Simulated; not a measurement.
# TaS2: candidate structures, part 3 of 4

Aim: relax 2 candidate structures of TaS2 by the same steps and rank them by energy.

DFT PBE, scalar-relativistic, plane waves, PAW. Earlier steps stand in the parts before.

### 9 The relaxation (candidate B)

Contents of input.yaml:

```yaml
crystal:
  lattice:
    - [3.3385202152, 0.0, 0.0]
    - [-1.6692601076, 2.8912433174, 0.0]
    - [0.0, 0.0, 12.55107349]
  atoms:
    - { symbol: Ta, position: [0.0, 0.0, 0.25] }
    - { symbol: Ta, position: [0.0, 0.0, 0.75] }
    - { symbol: S, position: [0.33333333, 0.66666667, 0.12653278] }
    - { symbol: S, position: [0.66666667, 0.33333333, 0.62653278] }
    - { symbol: S, position: [0.66666667, 0.33333333, 0.87346722] }
    - { symbol: S, position: [0.33333333, 0.66666667, 0.37346722] }
basis:
  ecutwfc: 420
kpoints:
  mp_grid: { grid: [12, 12, 4] }
hamiltonian:
  xc: pbe
scf:
  occupations: { method: gaussian, width: 0.1 }
output:
  forces: true
  stress: true
  eigenvalues: true
relax:
  adjacent_minimum: "off"
  f_tol: 0.01
  max_steps: 80
  cell: { stress_tol: 0.05 }
```

On the command line:

```console
> dft run input.yaml --threads 1 --pin off --max-ram 2560MiB --backend cpu --events-out ev --progress --plain --runs-dir out
```

Standard output:

```text
Warning: RAYON_NUM_THREADS=1 ignored (pool sized by the plan → 1); use --threads N
Engine: dft, aarch64-unknown-linux-gnu
Pseudopotentials: kind: paw
Pseudopotential: Ta, paw, valence charge 13, recommended cutoff 420 eV (normal), Ta.paw
Pseudopotential: S, paw, valence charge 6, recommended cutoff 420 eV (normal), S.paw
Functional definition: PBE
  parameter kappa = 0.804
  parameter beta = 0.06672455060314922
  exchange = pbe_x(kappa = kappa, mu = beta*pi^2/3)
  correlation = pbe_c(beta = beta)
Crystal: 6 atoms, lattice volume = 121.149 Å³
Basis set: ecut = 420 eV, 2393 PW (Γ), exchange–correlation on 48×48×180 points (8 copies of the dense FFT grid, shifted against one another)
Bands: 31, of which v1, the nominal top of the filled ones, is band 25 counted from 1 (24 counted from 0)
Symmetry: 24 space group operations
Space group: P63/mmc (ITA 194), of the structure as read, at distance tolerance 4.9e-5 Å
k-points: 57 of 576
Non-local potential: Ta, projectors of the file, l = 0: 3, l = 1: 2, l = 2: 2, l = 3: 1
Non-local potential: S, projectors of the file, l = 0: 2, l = 1: 2, l = 2: 2
PAW form: soft (Blöchl's): semilocal exchange-correlation on the pseudo side does not see the compensation charge
PAW one-centre angular grid: Ta, 590 points (default); XC on 64 Gauss nodes
PAW one-centre angular grid: S, 110 points (default); XC on 64 Gauss nodes
Initial density: superposition of atomic densities (neutral atoms: chi_scale 0, normalization atom), corrected by the library's trained network
Initial wavefunctions: pseudopotential atomic-orbital guess
Functional: x = pbe(κ = 0.804, μ = 0.2195149727645171), c = pbe(β = 0.06672455060314922)
SCF iter   1: F=—  HF=-23479.096665 eV  |F-HF|=—  |Δ(HF+E_count)|=         —  Δρ=3.32e-3  dr2=4.54e-3  ethr=1.77e-3  ⟨swp⟩=5.7  Hψ=7976  notcnv=0  defer=13
preconditioner: auto → LDOS  [metal: Δε(μ)=0.053 eV  Ē_g=8.179 eV  σ=0.100 eV  W_gap=0.29  n_scr=26 (ndim 8)  ℏωp=19.7 eV  f_vac=0.022  D(μ)=4.84/eV (n_scr^D=52)  β→1.0]
SCF iter   2: F=—  HF=-23479.105623 eV  |F-HF|=—  |Δ(HF+E_count)|=   8.96e-3  Δρ=7.33e-4  dr2=6.95e-4  ethr=9.08e-6  ⟨swp⟩=2.0  Hψ=3611  notcnv=0  defer=15
SCF iter   3: F=—  HF=-23479.105652 eV  |F-HF|=—  |Δ(HF+E_count)|=   2.88e-5  Δρ=3.60e-4  dr2=2.56e-4  ethr=1.39e-6  ⟨swp⟩=2.0  Hψ=2692  notcnv=0  defer=15
SCF iter   4: F=—  HF=-23479.105599 eV  |F-HF|=—  |Δ(HF+E_count)|=   5.28e-5  Δρ=1.50e-4  dr2=3.18e-5  ethr=5.12e-7  ⟨swp⟩=2.0  Hψ=2384  notcnv=0  defer=15
SCF iter   5: F=—  HF=-23479.105381 eV  |F-HF|=—  |Δ(HF+E_count)|=   2.19e-4  Δρ=3.23e-5  dr2=1.43e-6  ethr=6.36e-8  ⟨swp⟩=2.0  Hψ=2604  notcnv=0  defer=15
SCF iter   6: F=-23479.105381 eV  HF=-23479.105381 eV  |F-HF|=1.67e-8  |Δ(HF+E_count)|=   3.10e-9  Δρ=5.75e-6  dr2=4.50e-8  ethr=2.00e-10  ⟨swp⟩=8.1  Hψ=8989  notcnv=0
SCF 1 converged in 6 iterations: F = -23479.105381 eV  dr2 = 4.50e-8
relax step   1: F+E_penalty+E_count = -23479.10538052 eV  Δ(F+E_penalty+E_count) = +0.000e0 eV  max|allowed force component| = 2.058e-1 eV/Å  Δτ_max = 0.0000 Å  P = +1.449 GPa  Ω = 121.149 Å³  (6 SCF iters, dr2 threshold 1.00e-7 eV, accepted)
Crystal: 6 atoms, lattice volume = 124.416 Å³
Basis set: ecut = 420 eV, 2491 PW (Γ), exchange–correlation on 48×48×180 points (8 copies of the dense FFT grid, shifted against one another)
Initial density: handed on by an earlier stage of this run
Initial wavefunctions: those handed on with the density
iter 1 solved again at ethr=3.19e-5 eV; its pass at ethr=3.10e-3 eV (dr2=1.59e-2 eV) is discarded
SCF iter   1: F=—  HF=-23479.126310 eV  |F-HF|=—  |Δ(HF+E_count)|=         —  Δρ=2.66e-3  dr2=1.50e-2  ethr=3.19e-5  ⟨swp⟩=1.6  Hψ=10551  notcnv=0
preconditioner: auto → LDOS  [metal: Δε(μ)=0.026 eV  Ē_g=8.110 eV  σ=0.100 eV  W_gap=0.15  n_scr=26 (ndim 8)  ℏωp=19.4 eV  f_vac=0.043  D(μ)=4.55/eV (n_scr^D=40)  β→1.0]
SCF iter   2: F=—  HF=-23479.125308 eV  |F-HF|=—  |Δ(HF+E_count)|=   1.00e-3  Δρ=1.61e-3  dr2=7.61e-3  ethr=3.00e-5  ⟨swp⟩=2.0  Hψ=2735  notcnv=0
SCF iter   3: F=—  HF=-23479.123418 eV  |F-HF|=—  |Δ(HF+E_count)|=   1.89e-3  Δρ=2.58e-4  dr2=9.93e-5  ethr=1.52e-5  ⟨swp⟩=2.0  Hψ=2515  notcnv=0
SCF iter   4: F=—  HF=-23479.123148 eV  |F-HF|=—  |Δ(HF+E_count)|=   2.69e-4  Δρ=6.06e-5  dr2=4.11e-6  ethr=1.99e-7  ⟨swp⟩=2.0  Hψ=2735  notcnv=0
SCF iter   5: F=-23479.123150 eV  HF=-23479.123150 eV  |F-HF|=1.81e-7  |Δ(HF+E_count)|=   1.04e-6  Δρ=1.57e-5  dr2=2.05e-7  ethr=1.20e-9  ⟨swp⟩=7.8  Hψ=8806  notcnv=0
SCF 2 converged in 5 iterations: F = -23479.123150 eV  dr2 = 2.05e-7
relax step   2: F+E_penalty+E_count = -23479.12314969 eV  Δ(F+E_penalty+E_count) = -1.777e-2 eV  max|allowed force component| = 1.802e-1 eV/Å  Δτ_max = 0.0229 Å  P = -0.114 GPa  Ω = 124.416 Å³  energy of the carried Pulay correction = -4.779e-4 eV  (5 SCF iters, dr2 threshold 6.00e-7 eV, accepted)
Crystal: 6 atoms, lattice volume = 128.260 Å³
Basis set: ecut = 420 eV, 2541 PW (Γ), exchange–correlation on 48×48×180 points (8 copies of the dense FFT grid, shifted against one another)
iter 1 solved again at ethr=9.60e-5 eV; its pass at ethr=3.10e-3 eV (dr2=4.80e-2 eV) is discarded
SCF iter   1: F=—  HF=-23479.143113 eV  |F-HF|=—  |Δ(HF+E_count)|=         —  Δρ=3.32e-3  dr2=4.55e-2  ethr=9.60e-5  ⟨swp⟩=1.4  Hψ=9599  notcnv=0
preconditioner: auto → LDOS  [metal: Δε(μ)=0.019 eV  Ē_g=8.100 eV  σ=0.100 eV  W_gap=0.11  n_scr=26 (ndim 8)  ℏωp=19.1 eV  f_vac=0.077  D(μ)=4.72/eV (n_scr^D=40)  β→1.0]
SCF iter   2: F=—  HF=-23479.138217 eV  |F-HF|=—  |Δ(HF+E_count)|=   4.90e-3  Δρ=2.53e-3  dr2=1.77e-2  ethr=9.11e-5  ⟨swp⟩=2.1  Hψ=2599  notcnv=0
SCF iter   3: F=—  HF=-23479.133572 eV  |F-HF|=—  |Δ(HF+E_count)|=   4.64e-3  Δρ=4.21e-4  dr2=5.10e-4  ethr=3.53e-5  ⟨swp⟩=2.0  Hψ=2576  notcnv=0
SCF iter   4: F=—  HF=-23479.133457 eV  |F-HF|=—  |Δ(HF+E_count)|=   1.15e-4  Δρ=1.23e-4  dr2=4.42e-5  ethr=1.02e-6  ⟨swp⟩=2.0  Hψ=2616  notcnv=0
SCF iter   5: F=—  HF=-23479.133453 eV  |F-HF|=—  |Δ(HF+E_count)|=   3.43e-6  Δρ=4.40e-5  dr2=3.20e-6  ethr=8.84e-8  ⟨swp⟩=2.2  Hψ=2278  notcnv=0
SCF iter   6: F=-23479.133454 eV  HF=-23479.133454 eV  |F-HF|=2.18e-8  |Δ(HF+E_count)|=   4.38e-7  Δρ=9.96e-6  dr2=1.11e-7  ethr=1.20e-9  ⟨swp⟩=7.9  Hψ=8340  notcnv=0
SCF 3 converged in 6 iterations: F = -23479.133454 eV  dr2 = 1.11e-7
relax step   3: F+E_penalty+E_count = -23479.13345387 eV  Δ(F+E_penalty+E_count) = -1.030e-2 eV  max|allowed force component| = 3.304e-2 eV/Å  Δτ_max = 0.0431 Å  P = -0.376 GPa  Ω = 128.260 Å³  energy of the carried Pulay correction = -1.024e-3 eV  (6 SCF iters, dr2 threshold 6.00e-7 eV, accepted)
[... from here on, the SCF cycles and remarks between the steps are left out ...]
relax step   4: F+E_penalty+E_count = -23479.13652540 eV  Δ(F+E_penalty+E_count) = -3.072e-3 eV  max|allowed force component| = 4.711e-2 eV/Å  Δτ_max = 0.0263 Å  P = +0.184 GPa  Ω = 129.920 Å³  energy of the carried Pulay correction = -1.255e-3 eV  (5 SCF iters, dr2 threshold 6.00e-7 eV, accepted)
relax step   5: F+E_penalty+E_count = -23479.13737937 eV  Δ(F+E_penalty+E_count) = -8.540e-4 eV  max|allowed force component| = 2.817e-2 eV/Å  Δτ_max = 0.0136 Å  P = +0.161 GPa  Ω = 131.150 Å³  energy of the carried Pulay correction = -1.424e-3 eV  (5 SCF iters, dr2 threshold 6.00e-7 eV, accepted)
relax step   6: F+E_penalty+E_count = -23479.13757763 eV  Δ(F+E_penalty+E_count) = -1.983e-4 eV  max|allowed force component| = 4.062e-3 eV/Å  Δτ_max = 0.0103 Å  P = +0.032 GPa  Ω = 132.231 Å³  energy of the carried Pulay correction = -1.571e-3 eV  (5 SCF iters, dr2 threshold 1.90e-7 eV, accepted)
relax step   7: F+E_penalty+E_count = -23479.13755110 eV  Δ(F+E_penalty+E_count) = +2.653e-5 eV  max|allowed force component| = 8.391e-4 eV/Å  Δτ_max = 0.0034 Å  P = +0.004 GPa  Ω = 132.569 Å³  energy of the carried Pulay correction = -1.617e-3 eV  (7 SCF iters, accepted)
relax step   8: F+E_penalty+E_count = -23479.14118530 eV  Δ(F+E_penalty+E_count) = -3.634e-3 eV  max|allowed force component| = 4.759e-4 eV/Å  Δτ_max = 0.0000 Å  P = +0.030 GPa  Ω = 132.569 Å³  stress off target by 6.94e-2 GPa  SCF on the basis re-selected at this cell (its energy is not comparable with the rows above)  (6 SCF iters)
relax step   9: F+E_penalty+E_count = -23479.14135856 eV  Δ(F+E_penalty+E_count) = -1.733e-4 eV  max|allowed force component| = 5.854e-3 eV/Å  Δτ_max = 0.0174 Å  P = +0.030 GPa  Ω = 134.193 Å³  energy of the carried Pulay correction = -2.331e-4 eV  (6 SCF iters, dr2 threshold 1.20e-8 eV, accepted)
relax step  10: F+E_penalty+E_count = -23479.14130476 eV  Δ(F+E_penalty+E_count) = +5.379e-5 eV  max|allowed force component| = 6.988e-3 eV/Å  Δτ_max = 0.0055 Å  P = -0.003 GPa  Ω = 134.752 Å³  energy of the carried Pulay correction = -3.171e-4 eV  (5 SCF iters, dr2 threshold 9.29e-9 eV, accepted)
iter 1 solved again at ethr=2.13e-7 eV; its pass at ethr=3.10e-3 eV (dr2=1.06e-4 eV) is discarded
SCF iter   1: F=—  HF=-23479.140916 eV  |F-HF|=—  |Δ(HF+E_count)|=         —  Δρ=1.27e-4  dr2=5.29e-7  ethr=2.13e-7  ⟨swp⟩=4.4  Hψ=13345  notcnv=0
preconditioner: auto → LDOS  [metal: Δε(μ)=0.010 eV  Ē_g=8.090 eV  σ=0.100 eV  W_gap=0.06  n_scr=28 (ndim 8)  ℏωp=18.7 eV  f_vac=0.135  D(μ)=4.73/eV (n_scr^D=40)  β→1.0]
SCF iter   2: F=—  HF=-23479.141654 eV  |F-HF|=—  |Δ(HF+E_count)|=   7.37e-4  Δρ=2.69e-6  dr2=9.67e-9  ethr=1.06e-9  ⟨swp⟩=2.6  Hψ=3372  notcnv=0
SCF iter   3: F=—  HF=-23479.141654 eV  |F-HF|=—  |Δ(HF+E_count)|=   2.92e-8  Δρ=8.99e-7  dr2=1.80e-9  ethr=1.93e-11  ⟨swp⟩=2.9  Hψ=3825  notcnv=0
SCF iter   4: F=—  HF=-23479.141654 eV  |F-HF|=—  |Δ(HF+E_count)|=  6.55e-11  Δρ=3.09e-7  dr2=2.79e-10  ethr=3.59e-12  ⟨swp⟩=2.0  Hψ=2731  notcnv=0
SCF iter   5: F=-23479.141654 eV  HF=-23479.141654 eV  |F-HF|=7.28e-12  |Δ(HF+E_count)|=  3.64e-12  Δρ=1.27e-7  dr2=4.06e-11  ethr=1.00e-12  ⟨swp⟩=6.8  Hψ=7779  notcnv=0
SCF 11 converged in 5 iterations: F = -23479.141654 eV  dr2 = 4.06e-11
relax step  11: F+E_penalty+E_count = -23479.14165370 eV  Δ(F+E_penalty+E_count) = -3.489e-4 eV  max|allowed force component| = 7.058e-3 eV/Å  Δτ_max = 0.0000 Å  P = -0.002 GPa  Ω = 134.752 Å³  stress off target by 4.50e-2 GPa  SCF on the basis re-selected at this cell (its energy is not comparable with the rows above)  (5 SCF iters)
basis re-selected at this cell: Δ(F+E_penalty+E_count) = -3.489e-4 eV, ΔP = +0.001 GPa vs the last step (what re-selecting the basis moved, of the pressure what is left beyond the Pulay correction that the steps carried, after the strain that the cell walked since its last selection, with what the two solves' SCF thresholds leave and, on support functions, any second-order correction that the steps lacked; it is no measure of the basis error at this ecutwfc). This SCF's stress stands 4.50e-2 GPa from its target on what of the cell is left free (relax.cell.stress_tol is 5.00e-2 GPa) and its largest allowed force component is 7.06e-3 eV/Å (relax.f_tol is 1.00e-2 eV/Å): within both
SCF converged after 5 iterations
Free energy (F): -23479.141654 eV
Harris-Foulkes:  -23479.141654 eV  (|F-HF|=7.28e-12)
Internal energy: -23479.118017 eV  (E = F + TS)
E sigma→0 (E₀):  -23479.129836 eV
Entropy (-TS):   -0.023636 eV (-3.939 meV/atom)
Fermi energy:    7.478784 eV
--- Per-component energies (eV) ---
  E_band       = -487.029280
  E_kinetic    = 1158.489223
  E_local      = -3925.654141  (includes V_loc(G=0)·N_el)
  E_nonlocal   = 141.931053
  E_hartree    = 1571.087448
  E_xc         = -825.634080
  E_vxc        = -758.127776  (∫ρ·V_xc dr)
  E_paw        = -19194.279442  (= ΣΔE_a)
  E_vpaw       = -245.843147  (= ΣTr[D̂ρ^β])
  E_aug_tail   = 0.000304  (compensation charges beyond the density's cutoff)
  E_ewald      = -2405.058383
  E_smearing   = -0.023636  (= −TS)
  E_closure    = 0.000000  (closes the sum)
  Σ components = -23479.141654   (vs F -23479.141654, Δ=0.00e0)
--- Forces (eV/Å), atoms counted from 1 ---
  atom   1  Ta     0.00000000    -0.00000000     0.00000000
  atom   2  Ta     0.00000000     0.00000000     0.00000000
  atom   3  S     -0.00000000    -0.00000000     0.00705754
  atom   4  S      0.00000000     0.00000000     0.00705754
  atom   5  S      0.00000000     0.00000000    -0.00705754
  atom   6  S      0.00000000    -0.00000000    -0.00705754
  max |Σ_I F_I| component: 9.25e-18 eV/Å
--- Stress (GPa, compression-positive) ---
        0.019461       0.000000       0.000000
       -0.000000       0.019461       0.000000
        0.000000       0.000000      -0.045014
  P = ⅓ Tr σ = -0.0020 GPa (-0.020 kbar)
--- Band table (eV; the first three rows and the last of 57) ---
  k-point 0: bands = ["-60.5309", "-60.5309", "-27.0397", "-27.0397", "-26.9286", "-26.9286", "-26.9286", "-26.9286", "-6.5408", "-6.4987", "-5.0193", "-4.9354", "1.7683", "2.1039", "5.0396", "5.0396", "5.0440", "5.0440", "5.5117", "6.1612", "6.1612", "6.1656", "6.1656", "6.4375", "8.2543", "8.8161", "10.6950", "10.6950", "10.7258", "10.7258", "10.7932"]
  k-point 1: bands = ["-60.5309", "-60.5309", "-27.0397", "-27.0397", "-26.9286", "-26.9286", "-26.9286", "-26.9286", "-6.5349", "-6.5051", "-5.0069", "-4.9476", "1.8127", "2.0491", "5.0403", "5.0403", "5.0434", "5.0434", "5.6321", "6.1618", "6.1618", "6.1650", "6.1650", "6.2755", "8.3693", "8.7562", "10.6985", "10.6985", "10.7199", "10.7199", "10.7973"]
  k-point 2: bands = ["-60.5309", "-60.5309", "-27.0397", "-27.0397", "-26.9286", "-26.9286", "-26.9286", "-26.9286", "-6.5202", "-6.5202", "-4.9771", "-4.9771", "1.9259", "1.9259", "5.0418", "5.0418", "5.0418", "5.0418", "5.9354", "5.9354", "6.1634", "6.1634", "6.1634", "6.1634", "8.5878", "8.5878", "10.7081", "10.7081", "10.7081", "10.7081", "10.8045"]
  k-point 56: bands = ["-60.5161", "-60.5161", "-27.1487", "-27.1487", "-27.1141", "-27.1141", "-26.9765", "-26.9765", "-4.5932", "-4.5932", "-4.3743", "-4.3743", "2.5534", "2.5534", "2.8182", "2.8182", "3.5958", "3.5958", "4.0119", "4.0119", "4.7620", "4.7620", "5.7135", "5.7135", "8.1580", "8.1580", "9.8187", "9.8187", "11.6349", "11.6349", "12.2630"]
--- Relaxed structure (9 steps of the walk, 9 accepted, 2 SCFs on fresh bases) ---
  F+E_penalty+E_count = -23479.14165370 eV   max|allowed force component| = 7.058e-3 eV/Å   (the final SCF, on the basis selected at the relaxed cell)
  cell:  # Å, volume = 134.7524 Å³
    - [3.3399661552518145, 0.0, 0.0]
    - [-1.6699830776259073, 2.8924955382283115, 0.0]
    - [0.0, 0.0, 13.948317109960943]
  atoms:
    - { symbol: Ta, position: [9.300110828688031e-33, 3.5970759143936474e-32, 0.25] }
    - { symbol: Ta, position: [-2.791237331928443e-32, -3.383915860207357e-32, 0.7500000000000001] }
    - { symbol: S, position: [0.33333333333333337, 0.6666666666666667, 0.13788349056530852] }
    - { symbol: S, position: [0.6666666666666667, 0.33333333333333337, 0.6378834905653086] }
    - { symbol: S, position: [0.6666666666666667, 0.33333333333333337, 0.8621165094346918] }
    - { symbol: S, position: [0.33333333333333337, 0.6666666666666667, 0.36211650943469154] }
```

It took 2 min on 1 thread of Arm Neoverse V2, shared host; peak memory 0.49 GiB.

Relaxation path:

| step | energy from step 1 (eV/cell) | largest force component (eV/Å) | pressure (GPa) | volume (Å³) |
| --- | --- | --- | --- | --- |
| 1 | 0.0000 | 0.2058 | 1.45 | 121.15 |
| 2 | -0.0178 | 0.1802 | -0.11 | 124.42 |
| 3 | -0.0281 | 0.0330 | -0.38 | 128.26 |
| 4 | -0.0311 | 0.0471 | 0.18 | 129.92 |
| 5 | -0.0320 | 0.0282 | 0.16 | 131.15 |
| 6 | -0.0322 | 0.0041 | 0.03 | 132.23 |
| 7 | -0.0322 | 0.0008 | 0.00 | 132.57 |
| 8 | -0.0358 | 0.0005 | 0.03 | 132.57 |
| 9 | -0.0360 | 0.0059 | 0.03 | 134.19 |
| 10 | -0.0359 | 0.0070 | 0.00 | 134.75 |
| 11 | -0.0363 | 0.0071 | 0.00 | 134.75 |

Step 1 is the start. Steps 8, 11 each repeat the geometry before them on a plane-wave basis chosen anew, so the energy can jump there without any move.

|  | before | after | change |
| --- | --- | --- | --- |
| a (Å) | 3.339 | 3.340 | 0.0 % |
| b (Å) | 3.339 | 3.340 | 0.0 % |
| c (Å) | 12.551 | 13.948 | +11.1 % |
| volume (Å³/atom) | 20.19 | 22.46 | +11.2 % |
| shortest distance (Å) | 2.473 | 2.483 | +0.4 % |
| space group (0.01 Å) | P6_3/mmc | P6_3/mmc | same |

The end holds layers, chains or molecules that no bond joins, and this functional has no dispersion term, so the space between them comes out too large.

The run keeps the 24 symmetry operations of the start, so it could not have lowered the symmetry.

### 10 A run with other settings

Contents of input.yaml:

```yaml
crystal:
  lattice:
    - [3.3399661553, 0.0, 0.0]
    - [-1.6699830776, 2.8924955382, 0.0]
    - [0.0, 0.0, 13.94831711]
  atoms:
    - { symbol: Ta, position: [0.0, 0.0, 0.25] }
    - { symbol: Ta, position: [0.0, 0.0, 0.75] }
    - { symbol: S, position: [0.3333333333, 0.6666666667, 0.1378834906] }
    - { symbol: S, position: [0.6666666667, 0.3333333333, 0.6378834906] }
    - { symbol: S, position: [0.6666666667, 0.3333333333, 0.8621165094] }
    - { symbol: S, position: [0.3333333333, 0.6666666667, 0.3621165094] }
basis:
  ecutwfc: 420
kpoints:
  mp_grid: { grid: [12, 12, 4] }
hamiltonian:
  xc: pbe
scf:
  occupations: { method: fermi_dirac, width: 0.3 }
  n_extra_bands: 0
  max_iter: 50
output:
  forces: true
  eigenvalues: true
  stress: true
```

On the command line:

```console
> dft run input.yaml --threads 1 --pin off --max-ram 2560MiB --backend cpu --events-out ev --progress --plain --runs-dir out
```

Standard output:

```text
Error: inconsistent input (scf.n_extra_bands, scf.occupations.method): n_bands = 25 leaves no empty band above the 25 bands per channel that the deck's 50 electrons occupy, and the occupations search for the Fermi level (a smearing at a finite width, or tetrahedra): a level found among occupied bands alone can fill a metal as an insulator; raise scf.n_extra_bands until at least 26 bands are solved (omitted, it auto-derives to 34) (see scf.n_extra_bands in the input reference)
```

Run time: 0.05 s. Hardware: 1 thread of Arm Neoverse V2, shared host; peak memory 0.073 GiB.

### 11 What went wrong

The run ended at the input check. Its message: «inconsistent input (scf.n_extra_bands, scf.occupations.method): n_bands = 25 leaves no empty band above the 25 bands per channel that the deck's 50 electrons occupy ...»

Look at the input: scf.occupations.method is fermi_dirac; scf.occupations.width is 0.3; scf.n_extra_bands is 0. There are no spare bands for the search of the Fermi level.


[end of part 3 of 4]
